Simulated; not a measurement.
## SnSb across functionals

```yaml
crystal:
  lattice:
    - [2.15341, 1.24327, 3.57375]
    - [-2.15341, 1.24327, 3.57375]
    - [0.00000, -2.48655, 3.57375]
  atoms:
    - { symbol: Sn, position: [0.00000, 0.00000, 0.00000] }
    - { symbol: Sb, position: [0.50000, 0.50000, 0.50000] }
```

Atom numbers follow the list: Sn1, Sb2.

The cell is COD entry 9013158, as deposited and not checked against the literature; nothing was relaxed. It is an old determination, and later ones may differ.

No spin–orbit coupling, which matters for the heavy atoms here.

One fixed cell is solved with several functionals by full-potential LAPW, scalar-relativistically. A positive pressure means that the functional wants a larger cell.

Numerical set-up: a Γ-centred 12×12×12 k mesh, Fermi–Dirac smearing of 0.05 eV, basis error target 0.5 meV/atom, no spin polarisation.

(1) One of the runs gave P (GPa) = -2.36, lowest level at Γ above −25 eV, from the valence-band top or, without a gap, the Fermi level (eV) = -21.33. Which setting was it?
A. r²SCAN
B. LDA
C. PBEsol
D. PBE

## Answers

(1) B. The full set:
```tsv
setting	P (GPa)	lowest level at Γ above −25 eV, from the valence-band top or, without a gap, the Fermi level (eV)
PBE	1.76	-21.49
LDA	-2.36	-21.33
PBEsol	-1.03	-21.38
r²SCAN	0.37	-22.27
```

Timing: 4 timed runs behind this (inputs of 2 atoms) took 67 to 75 s of wall time each, on one thread of Arm Neoverse V1 (where recorded). Launch command of the longest: `dft run input.yaml --threads 1 --pin off --max-ram 2048MiB --backend cpu --events-out ev --progress --plain --runs-dir out`. Some hosts were shared with other jobs. The program was a development build.
